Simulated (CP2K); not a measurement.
Set up this calculation in CP2K 2026.2, as the native input.

```
Task                                : single point
Functional                          : PBE
Potentials or basis                 : POTENTIAL_UZH Nb GTH-PBE-q13, Al GTH-PBE-q3; TZVP-MOLOPT-PBE-GTH basis
Density cutoff                      : 6123 eV
k mesh                              : 10 × 10 × 10
Occupations                         : gaussian, width 0.1 eV
Spin                                : no spin polarisation
SCF solver                          : diagonalisation with k points
Quickstep method                    : GPW
EPS_DEFAULT                         : 1.0E-10
EPS_SCF                             : 1.0E-6
MAX_SCF                             : 100
SCF_GUESS                           : ATOMIC
k points reduced by the point group : yes
Mesh centred on Gamma               : yes
CHOLESKY                            : OFF
EPS_EIGVAL                          : 1.0E-7
MIXING METHOD                       : BROYDEN_MIXING
MIXING ALPHA                        : 0.4
NBUFFER                             : 8
NGRIDS                              : 5
Basis sets                          : Nb TZVP-MOLOPT-PBE-GTH-q13, Al TZVP-MOLOPT-PBE-GTH-q3
Potentials                          : Nb GTH-PBE-q13 of POTENTIAL_UZH, Al GTH-PBE-q3 of POTENTIAL_UZH
ADDED_MOS                           : [17]
REL_CUTOFF (Ry)                     : 60 Ry
MIXING BETA (1/bohr)                : 1.5 1/bohr
CUTOFF of the grids                 : 450 Ry
```

NbAl3:

```xyz
4
Lattice="5.0769 0.0000 0.0000 2.1816 4.5843 0.0000 -3.6292 -2.2921 2.7110" Properties=species:S:1:pos:R:3 pbc="T T T"
Nb    0.0000    0.0000    0.0000
Al    1.0908    2.2921    1.3555
Al    2.5384    0.0000    1.3555
Al    3.6292    2.2921    0.0000
```

The cell comes from a database or a generator and needn't be the stable form of this composition.

One way to write it, as run:

nbal3_scf.inp

```
&GLOBAL
  PROJECT nbal3_scf
  RUN_TYPE ENERGY_FORCE
  PRINT_LEVEL LOW
&END GLOBAL
&FORCE_EVAL
  METHOD QS
  STRESS_TENSOR ANALYTICAL
  &DFT
    BASIS_SET_FILE_NAME BASIS_MOLOPT_UZH
    POTENTIAL_FILE_NAME POTENTIAL_UZH
    &MGRID
      CUTOFF 450
      REL_CUTOFF 60
      NGRIDS 5
    &END MGRID
    &QS
      METHOD GPW
      EPS_DEFAULT 1.0E-10
    &END QS
    &KPOINTS
      SCHEME MONKHORST-PACK 10 10 10
      GAMMA_CENTERED T
      SYMMETRY T
      SYMMETRY_BACKEND SPGLIB
    &END KPOINTS
    &SCF
      SCF_GUESS ATOMIC
      EPS_SCF 1.0E-6
      MAX_SCF 100
      ADDED_MOS 17
      CHOLESKY OFF
      EPS_EIGVAL 1.0E-7
      &DIAGONALIZATION ON
        ALGORITHM STANDARD
      &END DIAGONALIZATION
      &MIXING ON
        METHOD BROYDEN_MIXING
        ALPHA 0.4
        BETA 1.5
        NBUFFER 8
      &END MIXING
      &SMEAR ON
        METHOD GAUSSIAN
        SIGMA [eV] 0.1
      &END SMEAR
    &END SCF
    &XC
      &XC_FUNCTIONAL PBE
      &END XC_FUNCTIONAL
    &END XC
    &PRINT
      &KPOINTS ON
      &END KPOINTS
      &MULLIKEN ON
      &END MULLIKEN
      &MO ON
        ENERGIES T
        OCCUPATION_NUMBERS T
        &EACH
          QS_SCF 0
        &END EACH
        ADD_LAST NUMERIC
      &END MO
    &END PRINT
  &END DFT
  &SUBSYS
    &CELL
      A 5.0768865549 0.0000000000 0.0000000000
      B 2.1815502213 4.5842791934 0.0000000000
      C -3.6292183881 -2.2921395967 2.7110232481
      PERIODIC XYZ
    &END CELL
    &COORD
      SCALED
      Nb  0.0000000000 0.0000000000 0.0000000000
      Al  0.2500000000 0.7500000000 0.5000000000
      Al  0.7500000000 0.2500000000 0.5000000000
      Al  0.5000000000 0.5000000000 0.0000000000
    &END COORD
    &KIND Nb
      BASIS_SET TZVP-MOLOPT-PBE-GTH-q13
      POTENTIAL GTH-PBE-q13
    &END KIND
    &KIND Al
      BASIS_SET TZVP-MOLOPT-PBE-GTH-q3
      POTENTIAL GTH-PBE-q3
    &END KIND
    &PRINT
      &ATOMIC_COORDINATES ON
      &END ATOMIC_COORDINATES
      &CELL ON
      &END CELL
    &END PRINT
  &END SUBSYS
  &PRINT
    &FORCES ON
    &END FORCES
    &STRESS_TENSOR ON
    &END STRESS_TENSOR
  &END PRINT
&END FORCE_EVAL
```

Potentials or basis: POTENTIAL_UZH Nb GTH-PBE-q13, Al GTH-PBE-q3; TZVP-MOLOPT-PBE-GTH basis.

Launch:

```bash
$ OMP_NUM_THREADS=1 cp2k.psmp -i nbal3_scf.inp -o nbal3_scf.out
```

Results of the run:

```
Pressure               : 2.2 GPa
Band gap on the k mesh : none (metal or under the smearing width)
Mulliken charges       : Nb +0.24; Al -0.07, -0.10 e
```

Caveat: Mulliken charges move with the basis; the basis of atomic orbitals isn't converged, which shifts pressures, moduli and gaps.

It took 5.2 min on 1 thread of Intel(R) Xeon(R) Platinum 8259CL CPU @ 2.50GHz (Skylake/Cascade Lake), with other jobs on the host, peak memory 0.65 GiB.
